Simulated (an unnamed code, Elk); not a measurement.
**Co: Fourier components of the all-electron density**

```
CELL_PARAMETERS angstrom
0.00000 1.75666 1.75666
1.75666 0.00000 1.75666
1.75666 1.75666 0.00000
ATOMIC_POSITIONS crystal
Co 0.00000 0.00000 0.00000
```

The conventional cell has a = 3.513 Å, b = 3.513 Å, c = 3.513 Å, α = 90.00°, β = 90.00°, γ = 90.00°. Co (atom 1) has 12 Co at 2.48 Å as nearest neighbours.

Structure from Materials Project entry mp-102 (possibly hypothetical), not relaxed further.

Runs of this kind can end on a higher state of the open shell or of the magnetic order, so this needn't be the ground state of the method.

The calculation used DFT, PBE, all-electron APW+lo, Dirac cores, scalar-relativistic bands in Elk 11.2.3 with local patches.

Settings: a Γ-centred 16×16×16 k mesh, Fermi–Dirac smearing of 0.0544 eV, R·Kmax = 8 on the mean sphere radius, lmax = 10, spin-polarised from start moments Co up, ending with a cell moment of 1.61 μB; the unnamed code's LAPW agrees with Elk's plain run of this crystal in finding no gap and within 0.2 μB a magnetic atom in the moment (where the two part, Elk's levels and gaps are left out).

|F| is in electrons for the cell listed above (1 atom), for atoms at rest (no thermal factor, no anomalous dispersion); h k l refer to that cell's reciprocal vectors, one member of each set of equal d and |F|. The magnetic column is the Fourier component of the spin density alone, without orbital moment.

Question: List the first reflections with d and |F|.

Answer: 
```csv
h k l,count,d (Å),sin θ/λ (1/Å),F modulus (e),magnetic F modulus (μB)
0 0 1,8,2.0284,0.246,19.36,1.132
1 0 1,6,1.7567,0.285,18.06,0.992
1 2 1,12,1.2421,0.403,14.59,0.566
1 0 2,24,1.0593,0.472,12.84,0.403
2 2 2,8,1.0142,0.493,12.38,0.337
2 2 0,6,0.8783,0.569,10.84,0.252
1 3 1,24,0.8060,0.620,10.02,0.152
1 2 3,24,0.7856,0.636,9.77,0.151
3 0 1,24,0.7172,0.697,8.99,0.085
0 3 0,8,0.6761,0.739,8.53,0.044
3 2 0,24,0.6761,0.739,8.52,0.082
2 2 4,12,0.6211,0.805,7.94,0.024
2 1 4,48,0.5939,0.842,7.65,0.016
3 0 -1,24,0.5856,0.854,7.57,0.001
3 0 3,6,0.5856,0.854,7.56,0.042
```

Question: What is F(000)?

Answer: The number of electrons in the cell, 27.

Wall time: unnamed code, 32 s on one thread of Arm Neoverse V2. The hosts were shared, so the times are rough. The unnamed code was a development build.
